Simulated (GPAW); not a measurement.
NbB2:

```
CELL_PARAMETERS angstrom
3.08600 0.00000 0.00000
-1.54300 2.67255 0.00000
0.00000 0.00000 3.30600
ATOMIC_POSITIONS crystal
Nb 0.00000 0.00000 0.00000
B 0.66667 0.33333 0.50000
B 0.33333 0.66667 0.50000
```

Base run:

- Program: GPAW 26.7.0
- Functional: LDA
- Potentials or basis: the program's PAW data sets (release 1.2.1) made for this functional
- Cutoff: 650 eV
- Basis: pw
- k mesh: 8 × 8 × 7
- Occupations: fermi-dirac, width 0.05 eV
- Spin: no spin polarisation

Its results: band gap on the k mesh none (metal or under the smearing width); pressure -6.6 GPa.

Question: The run is repeated on the same cell with these changes: functional from LDA to PBE; potentials or basis from the program's PAW data sets (release 1.2.1) made for this functional to GPAW PAW data sets (gpaw-data 1.2.1); cutoff from 650 eV to 600 eV. What comes out?

Answer: Band gap on the k mesh none (metal or under the smearing width); pressure 5.2 GPa.

Caveats: the cutoff is short for stress and forces, so pressures can be off by a GPa or more.

Wall times with 3 atoms in the input: LDA single point, 14 s; PBE single point, 16 s. They ran on one thread of Arm Neoverse V1. This isn't a like-for-like benchmark. The hosts were shared, so the times are rough.
